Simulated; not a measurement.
# Ionic part of the dielectric constant of SiO2, mode by mode

Computed with DFT LDA, scalar-relativistic, plane waves, PAW. Cutoff 420 eV, 6×6×6 k-points (Γ-centred), fixed occupations. No spin polarisation. Phonons by linear response, acoustic sum rule imposed.

Symmetry: R32, No. 155, trigonal system. Conventional cell: a = 7.924 Å, b = 7.924 Å, c = 7.820 Å, α = 90.00°, β = 90.00°, γ = 120.00°. Si (site symmetry 2) is surrounded by 4 O at 1.60 to 1.62 Å. O (site symmetry 2) has 2 Si at 1.62 Å as nearest neighbours. Around O (site symmetry 2) lie 2 Si at 1.60 Å.

The primitive cell has V = 141.74 Å³ and ε∞,zz = 2.169. Each polar mode adds Δε = (4.92064×10⁷/V)·S/ν² along z, with S its oscillator strength in e²/amu, ν in cm⁻¹ and V in Å³.

Task: From these modes, find each Δε and ε0,zz.
```csv
ν (cm⁻¹),S_zz (e²/amu)
42.1,0.00047
318.9,0.04512
437.1,0.431
1025.4,0.01435
1093.0,2.098
```

Result:
| ν (cm⁻¹) | Δε |
| --- | --- |
| 42.1 | 0.09 |
| 318.9 | 0.15 |
| 437.1 | 0.78 |
| 1025.4 | 0.00 |
| 1093.0 | 0.61 |

The sum is 1.644, so ε0,zz = 3.81; the run's tensor has 3.81.

Task: Where do the longitudinal modes lie for a wave vector along z?

Result: At 43, 324, 494, 1026, 1246 cm⁻¹. The Lyddane–Sachs–Teller product Π(ν_LO/ν_TO)² = 1.76 matches ε0/ε∞ = 1.76.

This form isn't the usual stable structure of the compound.

Cost: 1 run of about 5.8 core-minutes, on Oxide Virtual Turin-like Processor (Zen 5) (shared hosts).